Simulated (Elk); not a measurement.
## Moving the functional in CsPbBr3

```cif
data_structure
_symmetry_space_group_name_H-M 'P 1'
_symmetry_Int_Tables_number 1
_cell_length_a 5.8700
_cell_length_b 5.8700
_cell_length_c 5.8700
_cell_angle_alpha 90.000
_cell_angle_beta 90.000
_cell_angle_gamma 90.000
_cell_volume 202.26
loop_
_atom_site_label
_atom_site_type_symbol
_atom_site_fract_x
_atom_site_fract_y
_atom_site_fract_z
_atom_site_occupancy
Pb1 Pb 0.50000 0.50000 0.50000 1
Cs1 Cs 0.00000 0.00000 0.00000 1
Br1 Br 0.50000 0.50000 0.00000 1
Br2 Br 0.50000 0.00000 0.50000 1
Br3 Br 0.00000 0.50000 0.50000 1
```

Measurements of this composition are mostly on another form, of space group No. 62.

Kept alike: task band structure; k mesh 5 × 5 × 5; occupations fermi-dirac, width 0.05 eV; no spin polarisation. Program: Elk, all-electron APW+lo. The mesh is that of the run's cell of 5 atoms. No spin-orbit coupling.

```csv
functional,band gap (eV)
LDA,1.405
PBE,1.544
PBEsol,1.444
TB-mBJ,2.261
```

Spin-orbit coupling, left out here, moves the band edges of heavy atoms and can close or invert small gaps. Gaps are the smaller of the mesh's and the band path's.

Q: What does the functional change here?

A: The band gap runs from 1.405 (LDA) to 2.261 eV (TB-mBJ). From PBE: LDA -0.139; PBEsol -0.100; TB-mBJ +0.717.

Wall-clock times with 5 atoms in the input: PBEsol band structure, 41 s; LDA band structure, 43 s; PBE band structure, 47 s; TB-mBJ band structure, 2.5 min. They ran on 8 threads of AMD EPYC 7R43 (Zen 3). Launch command: `OMP_NUM_THREADS=8 elk`. The times give a sense of scale, and aren't a controlled comparison. The hosts were shared with other jobs.
